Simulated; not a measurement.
**NbB2 (P6/mmm): zero-pressure volume and bulk modulus with r²SCAN + rVV10**

An exercise on one series of results from a longer session: the logs are not shown, and one member is left open.

Method: DFT r²SCAN + rVV10, scalar-relativistic, plane waves, PAW.

1 further run of the same task is left out (set aside as unsound or not needed). Runs told in other sessions of the task aren't counted.

### The system as given

The structure is hexagonal, space group P6/mmm (No. 191). Conventional cell: a = 3.074 Å, b = 3.074 Å, c = 3.346 Å, α = 90.00°, β = 90.00°, γ = 120.00°. Nb (site symmetry 6/mmm) has 12 B at 2.44 Å in its first shell of neighbours. B (site symmetry -6m2) is surrounded by 3 B at 1.77 Å and 6 Nb at 2.44 Å.

As a file:

```xyz
3
Lattice="3.0743 0.0000 0.0000 -1.5371 2.6624 0.0000 0.0000 0.0000 3.3465" Properties=species:S:1:pos:R:3 pbc="T T T"
Nb    0.0000    0.0000    0.0000
B     0.0000    1.7749    1.6732
B     1.5371    0.8875    1.6732
```

At PBE, an earlier run found 5.11 GPa for this cell of 9.130 Å³/atom (8×8×8 mesh), metallic. The cell is compressed at this level.

The first run:

Input file input.yaml:

```yaml
crystal:
  lattice:
    - [3.0742534986, 0.0, 0.0]
    - [-1.5371267493, 2.6623816275, 0.0]
    - [0.0, 0.0, 3.3464934288]
  atoms:
    - { symbol: Nb, position: [0.0, 0.0, 0.0] }
    - { symbol: B, position: [0.3333333333, 0.6666666667, 0.5] }
    - { symbol: B, position: [0.6666666667, 0.3333333333, 0.5] }
basis:
  ecutwfc: 500
  ecutrho_ratio: 4
kpoints:
  mp_grid: { grid: [8, 8, 8] }
hamiltonian:
  xc: r2scan
  dispersion: rvv10
scf:
  occupations: { method: gaussian, width: 0.05 }
output:
  forces: true
  stress: true
  eigenvalues: true
relax:
  f_tol: 0.02
  max_steps: 40
  cell: { stress_tol: 0.2, fix: [volume] }
```

The run is started by

```console
dft run input.yaml --threads 4 --pin off --max-ram 8192MiB --backend cpu --events-out ev --progress --plain --runs-dir out
```

Among the steps run: At the given cell; Stepping to 9.282 Å³/atom; Stepping to 9.206 Å³/atom; Volume × 0.98 of the new zero; Volume × 1.02 of the new zero; Volume × 0.96 of the new zero; Volume × 1.04 of the new zero.

One table of the session follows, with a row left open; its other results are not shown here.

It belongs to the step «Energy and pressure against volume». 

```
volume (Å³/atom)  energy (meV/atom)  pressure (GPa)
           8.838              14.63           13.14
           9.022               3.54            6.24
           9.206               0.00            0.01
           9.390                  ?               ?
           9.574              12.71          -10.72
```

Estimate the missing values for volume (Å³/atom) = 9.390.

Worked estimate for «energy (meV/atom)». A straight line through the neighbours (9.206, 0.00) and (9.574, 12.71) gives 0.00 + (12.71 − 0.00) × (9.390 − 9.206) / (9.574 − 9.206) = 6.36; a parabola fitted to 3 rows on both sides gives 3.06.

The run gave: energy (meV/atom): 3.27; pressure (GPa): -5.63. In «energy (meV/atom)» the line misses by +3.09 and the parabola by -0.21.

Time and hardware: 8 of the runs behind this (inputs of 3 atoms) needed 2.9 to 3.6 s of wall time each (median 3.5 s), on 4 threads of Arm Neoverse V1. Among them: PBE fixed-volume relaxation, 2.9 s. The hosts were shared with other jobs. The program was a development build.
